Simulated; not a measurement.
**Calculated gradients around a point defect for LiF with Cu replacing Li**

Defect: Cu replacing Li, neutral cell, 54 atoms; a supercell of LiF (rock salt type, Fm-3m) built from a structure deposited in the COD, with all atoms left at the host's positions.

```cif
data_Li26CuF27
_symmetry_space_group_name_H-M 'Fm-3m'
_symmetry_Int_Tables_number 225
_cell_length_a 12.0840
_cell_length_b 12.0840
_cell_length_c 12.0840
_cell_angle_alpha 90.000
_cell_angle_beta 90.000
_cell_angle_gamma 90.000
loop_
_atom_site_label
_atom_site_type_symbol
_atom_site_symmetry_multiplicity
_atom_site_Wyckoff_symbol
_atom_site_fract_x
_atom_site_fract_y
_atom_site_fract_z
Cu Cu 4 a 0.0000 0.0000 0.0000
Li2 Li 48 h 0.1667 0.1667 0.0000
Li5 Li 32 f 0.3333 0.1667 0.1667
Li15 Li 24 e 0.5000 0.5000 0.3333
F28 F 32 f 0.1667 0.1667 0.1667
F30 F 24 e 0.5000 0.5000 0.1667
F32 F 48 i 0.5000 0.3333 0.3333
F41 F 4 b 0.5000 0.5000 0.5000
```

One atom of each set is listed; the run and its k-mesh use a cell of 54 atoms with edges of 8.54, 8.54, 8.54 Å.

The numbers come from a DFT calculation (PBE, plane waves and PAW, scalar-relativistic, 420 eV cutoff, Γ-centred 3×3×3 k-points, Fermi–Dirac smearing 0.01 eV).

C_Q = eQV_zz/h, which is 24.18 MHz for Q = 1 b and V_zz = 10²¹ V/m²; η = (V_xx − V_yy)/V_zz.

Moments used: Q(63Cu) = -220.0 mb; Q(7Li) = -40.10 mb. A dash for C_Q marks nuclei without such a moment.

(1) What gradients do the nuclei at and around the defect feel?

## Answers

(1) The run is not spin-polarised.

```json
{"site": "Cu", "atoms alike": "1", "distance (Å)": "0.00", "V_zz (10²¹ V/m²)": "0.00", "η": "–", "C_Q (MHz)": "0"}
{"site": "F30", "atoms alike": "6", "distance (Å)": "2.01", "V_zz (10²¹ V/m²)": "1.72", "η": "0.00", "C_Q (MHz)": "–"}
{"site": "Li2", "atoms alike": "12", "distance (Å)": "2.85", "V_zz (10²¹ V/m²)": "<0.005", "η": "–", "C_Q (MHz)": "≈0"}
{"site": "F28", "atoms alike": "8", "distance (Å)": "3.49", "V_zz (10²¹ V/m²)": "0.018", "η": "0.00", "C_Q (MHz)": "–"}
{"site": "Li15", "atoms alike": "6", "distance (Å)": "4.03", "V_zz (10²¹ V/m²)": "<0.005", "η": "–", "C_Q (MHz)": "≈0"}
{"site": "F32", "atoms alike": "12", "distance (Å)": "4.50", "V_zz (10²¹ V/m²)": "0.005", "η": "0.56", "C_Q (MHz)": "–"}
{"site": "Li5", "atoms alike": "8", "distance (Å)": "4.93", "V_zz (10²¹ V/m²)": "<0.005", "η": "–", "C_Q (MHz)": "≈0"}
{"site": "F41", "atoms alike": "1", "distance (Å)": "6.04", "V_zz (10²¹ V/m²)": "0.00", "η": "–", "C_Q (MHz)": "–"}
```

In the pure host every site is cubic and has no gradient, so all of these come from the defect and its images; values under about 0.05 can also be numerical noise.

The impurity has 6 F at 2.01 Å.

The defect repeats with the cell of 54 atoms, so it feels its images. F32, Li5 and F41 lie about as near to a second image as to the first, so V_zz and η there (zeros too) aren't those beside a lone defect. The neighbours have not yet relaxed around the defect (largest force 1.8 eV/Å), and relaxing can change the values around it severalfold.

Cost: the run behind this (54 atoms in its input) took 72 s of wall time on one thread of Arm Neoverse V2. Launch command: `dft run input.yaml --threads 1 --pin off --max-ram 3072MiB --backend cpu --events-out ev --progress --plain --runs-dir out`. The machine was shared, so the time is rough. The program was a development build.
